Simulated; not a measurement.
The system is ZnCdSe2.

```
Cd Se Zn
1.0
     4.15045    0.00000    0.00000
     0.00000    4.15045    0.00000
     0.00000    0.00000    5.96197
Cd Se Zn
1 2 1
Direct
  0.00000 0.00000 0.00000
  0.50000 0.00000 0.27392
  0.00000 0.50000 0.72608
  0.50000 0.50000 0.50000
```

The cell comes from a database or a generator and needn't be the stable form of this composition.

Base run:

- Program: an electronic-structure code
- Functional: revPBE
- Potentials or basis: built-in PAW
- Cutoff: 420 eV (not typed: the program's choice for these potentials)
- k mesh: 5 × 5 × 4
- Occupations: fermi-dirac, width 0.05 eV
- Spin: no spin polarisation

Its results: band gap on the k mesh 0.91 eV, direct; pressure 3.2 GPa; largest force 0.031 eV/Å.

Task: The run is repeated on the same cell with these changes: functional from revPBE to LDA. What comes out?

Result: Band gap on the k mesh 0.52 eV, direct; pressure -3.3 GPa; largest force 0.064 eV/Å.

LDA binds more tightly than revPBE, so the same cell stands under less pressure.

Caveats: the PAW data sets come from PBE, with cores solved anew for the run's functional, which leaves a small shift of forces and pressure.

Wall times with 4 atoms in the input: LDA band structure, 16 s; revPBE band structure, 23 s. They ran on 2 threads of Intel Xeon Platinum 8259CL (Skylake/Cascade Lake). The times give a sense of scale, and aren't a controlled comparison. The hosts were shared, so the times are rough. The program was a development build.
